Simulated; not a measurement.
The system is NaBi.

```
Bi Na
1.0
     3.40520    0.00000    0.00000
     0.00000    3.40520    0.00000
     0.00000    0.00000    4.86714
Bi Na
1 1
Direct
  0.00000 0.00000 0.00000
  0.50000 0.50000 0.50000
```

The cell is a database's computed one.

Program: an electronic-structure code. Alike in all runs: potentials or basis built-in PAW; cell as given; k mesh 8 × 8 × 6; smearing fermi-dirac 0.05 eV. Hardware: 2 threads of INTEL(R) XEON(R) PLATINUM 8581C CPU @ 2.30GHz (Emerald Rapids), with other jobs on the host.

Task: Order these runs on this cell by their wall time, lowest first.
A. task band structure; level r2SCAN; spin off; cutoff (eV) 500; points for each segment of the path 14
B. task single point; level PBE; spin off; cutoff (eV) 800
C. task band structure; level r2SCAN; spin SOC, no magnetisation; cutoff (eV) 500; points for each segment of the path 14
D. task band structure; level PBE; spin SOC, no magnetisation; cutoff (eV) 420; points for each segment of the path 14

Result: B (1.7 s), A (3.7 s), D (8.4 s), C (18 s).
